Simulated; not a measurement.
**Point defect: As on a N site in TaN**

The calculation used DFT PBE, scalar-relativistic, plane waves, PAW. Run with 420 eV cutoff, 8×8×8 k-mesh, Gaussian smearing of 0.10 eV, no spin polarisation.

Host crystal, relaxed:

```
Ta N
1.0
     0.00000    2.20863    2.20863
     2.20863    0.00000    2.20863
     2.20863    2.20863    0.00000
Ta N
1 1
Cartesian
  2.2086 2.2086 2.2086
  0.0000 0.0000 0.0000
```

Supercell of 16 atoms, rows in host cell vectors: 0 -2 2; 0 0 2; -2 0 2. Atoms relax at the host's cell, keeping the symmetry that the supercell leaves at the site. The cell is small, so energies carry finite-size errors of tenths of an eV. The host is a metal.

Spin–orbit coupling is left out, which can shift energies with elements as heavy as these.

Defect: As on a N site, charge 0.

Command:

```bash
dft run input.yaml --threads 4 --pin off --max-ram 10240MiB --backend cpu --events-out ev --progress --plain --runs-dir out
```

The input:

```yaml
crystal:
  lattice:
    - [0.0, 4.4172695491, -4.4172695491]
    - [4.4172695491, 4.4172695491, 0.0]
    - [4.4172695491, 0.0, -4.4172695491]
  atoms:
    - { symbol: Ta, position: [0.25, 0.75, 0.25] }
    - { symbol: Ta, position: [0.25, 0.25, 0.25] }
    - { symbol: Ta, position: [0.75, 0.75, 0.25] }
    - { symbol: Ta, position: [0.75, 0.25, 0.25] }
    - { symbol: Ta, position: [0.25, 0.75, 0.75] }
    - { symbol: Ta, position: [0.25, 0.25, 0.75] }
    - { symbol: Ta, position: [0.75, 0.75, 0.75] }
    - { symbol: Ta, position: [0.75, 0.25, 0.75] }
    - { symbol: As, position: [0.0, 0.0, 0.5] }
    - { symbol: "N", position: [0.0, 0.5, 0.5] }
    - { symbol: "N", position: [0.5, 0.0, 0.5] }
    - { symbol: "N", position: [0.5, 0.5, 0.5] }
    - { symbol: "N", position: [0.0, 0.0, 1.0] }
    - { symbol: "N", position: [0.0, 0.5, 1.0] }
    - { symbol: "N", position: [0.5, 0.0, 1.0] }
    - { symbol: "N", position: [0.5, 0.5, 1.0] }
basis:
  ecutwfc: 420
  xc_grid: 2
kpoints:
  mp_grid: { grid: [8, 8, 8], shift: [0.0, 0.0, 0.0] }
hamiltonian:
  xc: pbe
scf:
  occupations: { method: gaussian, width: 0.1 }
output:
  forces: true
  stress: false
  eigenvalues: true
relax:
  adjacent_minimum: "off"
  f_tol: 0.025
  max_steps: 45
```

From the output:

```
Warning: RAYON_NUM_THREADS=4 ignored (pool sized by the plan → 4); use --threads N
Crystal: 16 atoms, lattice volume = 172.382 Å³
Basis set: ecut = 420 eV, 3383 PW (Γ), exchange–correlation on 90×90×90 points (8 copies of the dense FFT grid, shifted against one another)
Bands: 93, of which v1, the nominal top of the filled ones, is band 77 counted from 1 (76 counted from 0)
Symmetry: 48 space group operations
Space group: Fm-3m (ITA 225), of the structure as read, at distance tolerance 5.6e-5 Å
k-points: 29 of 512
relax step   1: F+E_penalty+E_count = -87006.43484277 eV  Δ(F+E_penalty+E_count) = +0.000e0 eV  max|allowed force component| = 5.207e0 eV/Å  Δτ_max = 0.0000 Å
relax step   2: F+E_penalty+E_count = -87009.11564600 eV  Δ(F+E_penalty+E_count) = -2.681e0 eV  max|allowed force component| = 4.325e-1 eV/Å  Δτ_max = 0.1685 Å
relax step   3: F+E_penalty+E_count = -87009.12828561 eV  Δ(F+E_penalty+E_count) = -1.264e-2 eV  max|allowed force component| = 8.735e-2 eV/Å  Δτ_max = 0.0123 Å
relax step   4: F+E_penalty+E_count = -87009.12883117 eV  Δ(F+E_penalty+E_count) = -5.456e-4 eV  max|allowed force component| = 3.888e-4 eV/Å  Δτ_max = 0.0021 Å
SCF converged after 6 iterations
Free energy (F): -87009.128831 eV
E sigma→0 (E₀):  -87009.109276 eV
Fermi energy:    22.478296 eV
```

The relaxation gained 2.69 eV in 4 steps. The run took 39 s on 4 threads of Arm Neoverse V2 (shared host), peak memory 0.91 GiB.